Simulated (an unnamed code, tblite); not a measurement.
# GaAgTeSe with GFN1-xTB from a Python script

These are simulated results from tblite 0.8.0, not measurements. The cell began as a database structure and was relaxed with r2SCAN in plane waves (unnamed code). It may be hypothetical. All runs are without spin polarisation.

Space group I2_12_12_1 (No. 24), orthorhombic; conventional cell a = 6.099 Å, b = 6.309 Å, c = 11.519 Å, 27.70 Å³ an atom. Around Ga lie 2 Se at 2.45 Å and 2 Te at 2.62 Å; around Ag lie 2 Se at 2.69 Å and 2 Te at 2.77 Å; around Te lie 2 Ga at 2.62 Å and 2 Ag at 2.77 Å; around Se lie 2 Ga at 2.45 Å and 2 Ag at 2.69 Å.

tblite solves periodic systems at the zone centre alone, so the script builds a cluster of 2×2×1 conventional cells (64 atoms), which folds in a coarse mesh of k points.

The script, run.py:

```python
import json
from ase import Atoms
from ase.build import make_supercell
from ase.units import Bohr, GPa, Hartree
from tblite.interface import Calculator

atoms = Atoms(['Ga', 'Ga', 'Ag', 'Ag', 'Te', 'Te', 'Se', 'Se'],
              cell=[[-3.04932043, 3.1546111, 5.75936739], [3.04932043, -3.1546111, 5.75936739], [3.04932043, 3.1546111, -5.75936739]],
              scaled_positions=[[0.131420625, 0.381420625, 0.75], [0.368579375, 0.118579375, 0.25], [0.639719733, 0.889719733, 0.75], [0.860280267, 0.610280267, 0.25], [0.25, 0.013987012, 0.763987012], [0.75, 0.486012988, 0.736012988], [0.461990467, 0.75, 0.211990467], [0.038009533, 0.25, 0.288009533]],
              pbc=True)
cluster = make_supercell(atoms, [[0, 2, 2], [2, 0, 2], [1, 1, 0]])
calc = Calculator('GFN1-xTB', cluster.numbers, cluster.positions / Bohr, lattice=cluster.cell[:] / Bohr, periodic=cluster.pbc)
calc.set('temperature', 0.02 / Hartree)
calc.set('max-iter', 150)
res = calc.singlepoint()
levels = res.get('orbital-energies') * Hartree
nv = round(res.get('orbital-occupations').sum() / 2)
cells = len(cluster) // len(atoms)
out = {'energy_per_cell': res.get('energy') * Hartree / cells, 'homo': levels[nv - 1], 'lumo': levels[nv],
       'stress': (-res.get('virial') * Hartree / cluster.get_volume() / GPa).tolist(), 'charges': res.get('charges')[:len(atoms)].tolist(), 'electrons': 2 * nv / cells}
json.dump(out, open('results.json', 'w'))
for key, value in out.items():
    print(key, value)
```

Command: `python run.py`.

Output:

```
------------------------------------------------------------
  cycle        total energy    energy error   density error
------------------------------------------------------------
      1     -199.3944359158  -1.9919108E+02   7.0803785E-01
      2     -200.3249725192  -9.3053660E-01   3.8554975E-01
      3     -200.2084654072   1.1650711E-01   2.3973521E-01
      4     -200.7515550084  -5.4308960E-01   1.6814257E-02
      5     -200.7604226896  -8.8676812E-03   2.2866703E-03
      6     -200.7604953259  -7.2636339E-05   1.0315112E-03
      7     -200.7604884379   6.8880208E-06   5.5029466E-04
      8     -200.7604970096  -8.5716718E-06   5.1610463E-05
      9     -200.7604969546   5.5026476E-08   3.7891694E-05
     10     -200.7604970529  -9.8346305E-08   2.2620336E-05
     11     -200.7604970663  -1.3387250E-08   6.8479626E-06
------------------------------------------------------------

energy_per_cell -682.8714230143124
homo -8.652786918643509
lumo -7.940056272179496
stress [[-2.0366607848366307, 1.280425885915885e-07, -2.5425466502593363e-07], [1.280425886791296e-07, -2.104625073637232, 4.3187248486998127e-08], [-2.542546648478295e-07, 4.3187248514615265e-08, -1.3167466057688118]]
charges [0.07783534678729087, 0.07784352197324534, 0.05781201329460284, 0.05780736698787259, -0.02903454156435599, -0.029033404833011797, -0.10661291385879468, -0.10661559704710197]
electrons 52.0
```

The cycle table is in hartree for the whole cluster, and the lines after it are in eV (the energy for one cell). The printed stress is in GPa and positive in compression, and the pressure is its mean diagonal.

GFN1-xTB gives a gap of 0.71 eV. On the same cell, plane-wave PBE (unnamed code, 6×6×6 k points and the special points) gives a gap of 0.34 eV and r2SCAN a gap of 0.79 eV; on shared hosts these took about 24 and 49 core-seconds on the 8-atom cell. Spin-orbit coupling, left out in all these runs, can cut or reorder the gap by tenths of an eV, up to about 1 eV with Pb or Bi. xTB was fitted to molecules, so gaps, charges and pressures of solids can be far off, and the gap also depends on the size of the cluster.

The same script was run on cells scaled at fixed shape and fractional coordinates:

```tsv
volume (Å³/atom)	energy (meV/atom)	pressure (GPa, positive in compression)	gap (eV)
24.38	55.1	8.46	0.95
26.04	1.3	2.33	0.82
27.70	0.0	-1.82	0.71
29.36	34.6	-4.67	0.63
31.02	94.0	-6.66	0.57
```

A Birch-Murnaghan fit puts the minimum at 26.90 Å³/atom, 2.9 % below the given cell, with a bulk modulus of 66.6 GPa at fixed shape.

xTB was fitted mostly to molecules, and a small cluster samples few k points, so gaps, pressures and kinks along a curve can be far from a solid's.

Spin-orbit coupling is left out, which matters wherever the heavy atoms make up the band edges.
